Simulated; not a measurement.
**CuTe under changes of volume**

One of the cells (22.451 Å³/atom); the others are scaled copies at fixed shape and fractional positions:

```
Te Cu
1.0
     3.15500    0.00000    0.00000
     0.00000    4.09200    0.00000
     0.00000    0.00000    6.95600
Te Cu
2 2
Cartesian
  1.5775 2.0460 5.4166
  0.0000 0.0000 1.5394
  1.5775 0.0000 3.8070
  0.0000 2.0460 3.1490
```

```yaml
Program: an electronic-structure code
Functional: LDA
Potentials_or_basis: all-electron LAPW, scalar-relativistic
Cutoff: 269 eV (chosen from the basis error)
Basis_error_allowed: 0.002 eV/atom
k_mesh: 8 × 7 × 4
Occupations: fermi-dirac, width 0.05 eV
Spin: no spin polarisation
```

```tsv
volume (Å³/atom)	energy over the lowest point (meV/atom)	pressure (GPa)	largest force (eV/Å)
21.104	0.00	-0.5	0.160
21.553	?	?	?
22.002	12.44	-3.7	0.349
22.451	24.80	-5.0	0.520
22.900	40.60	-6.2	0.676
23.349	59.45	-7.2	0.819
23.798	80.95	-8.1	0.950
```

Problem. What does the run at 21.553 Å³/atom give?

Solution. Energy over the lowest point 4.00 meV/atom; pressure -2.2 GPa; largest force 0.162 eV/Å.

Worked out: A Birch-Murnaghan fit of order 3 (a polynomial in V^(-2/3)) to the other rows has its minimum at 20.97 Å³/atom, just outside them, with B0 = V·E''(V) = 87 GPa and B' = 4.9 at fixed shape and positions, which overstates the stiffness. It gives 4.00 meV/atom at 21.553 Å³/atom, against the run's 4.00, and -dE/dV = -2.3 GPa, against -2.2.

Energies are extrapolated to zero smearing.

Cost: 7 timed runs behind this (LDA single point; inputs of 4 atoms) needed 30 to 31 s of wall time each (median 31 s), on 2 threads of Arm Neoverse V2. Launch command: `dft run input.yaml --threads 2 --pin off --max-ram 8192MiB --backend cpu --events-out ev --progress --plain --runs-dir out`. The hosts were shared, so the times are rough. The program was a development build.
